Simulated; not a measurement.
The system is GdSi2Rh2.

```
CELL_PARAMETERS angstrom
-2.02712 2.02712 5.00637
2.02712 -2.02712 5.00637
2.02712 2.02712 -5.00637
ATOMIC_POSITIONS crystal
Gd 0.00000 0.00000 0.00000
Rh 0.25000 0.75000 0.50000
Rh 0.75000 0.25000 0.50000
Si 0.37687 0.37687 0.00000
Si 0.62313 0.62313 0.00000
```

The cell is a database's computed one.

```yaml
Program: an electronic-structure code
Task: relaxation of cell and atoms
Functional: RPBE
Potentials_or_basis: built-in PAW
Cutoff: "420 eV (not typed: the program's choice for these potentials)"
k_mesh: 9 × 9 × 9
Occupations: fermi-dirac, width 0.05 eV
Spin: collinear spin, ferromagnetic start
Starting_moments: "[7.0, 0.6, 0.6, 0.0, 0.0] μB"
```

At the start: volume 16.46 Å³/atom.

How do energy, volume and symmetry change on relaxing?

It ends after 7 steps and the volume is 17.01 Å³/atom (+3.3 %); space group I4/mmm (No. 139, to 0.05 Å); moment 7.12 μB per cell.

Step by step:
```
step  energy change (eV)  largest force (eV/Å)  volume (Å³)
   1              0.0000                0.2487        82.29
   2             -0.0397                0.0790        85.69
   3             -0.0431                0.0153        85.10
   4             -0.0432                0.0130        85.04
   5             -0.0432                0.0115        85.04
   6             -0.0432                0.0000        85.04
   7             -0.0445                0.0004        85.04
```

Final structure:
```
Gd Rh Si
1.0
    -2.04975    2.04975    5.06002
     2.04975   -2.04975    5.06002
     2.04975    2.04975   -5.06002
Gd Rh Si
1 2 2
Direct
  0.00000 0.00000 0.00000
  0.25000 0.75000 0.50000
  0.75000 0.25000 0.50000
  0.37693 0.37693 0.00000
  0.62307 0.62307 0.00000
```

Caveat: the plane-wave basis is chosen anew once the cell has moved, so the energies of steps on either side of that aren't comparable; without U or exact exchange the f levels are misplaced, which can shift volumes; the PAW data sets come from PBE, with cores solved anew for the run's functional, which leaves a small shift of forces and pressure.

The RPBE cell relaxation behind this (5 atoms in its input) took 60 s of wall time on 2 threads of Intel Xeon 6975P-C (Granite Rapids), with a peak memory of 0.72 GiB. Command: `dft run input.yaml --threads 2 --pin off --max-ram 5632MiB --backend cpu --events-out ev --progress --plain --runs-dir out`. The host was shared, so the time is rough. The program was a development build.
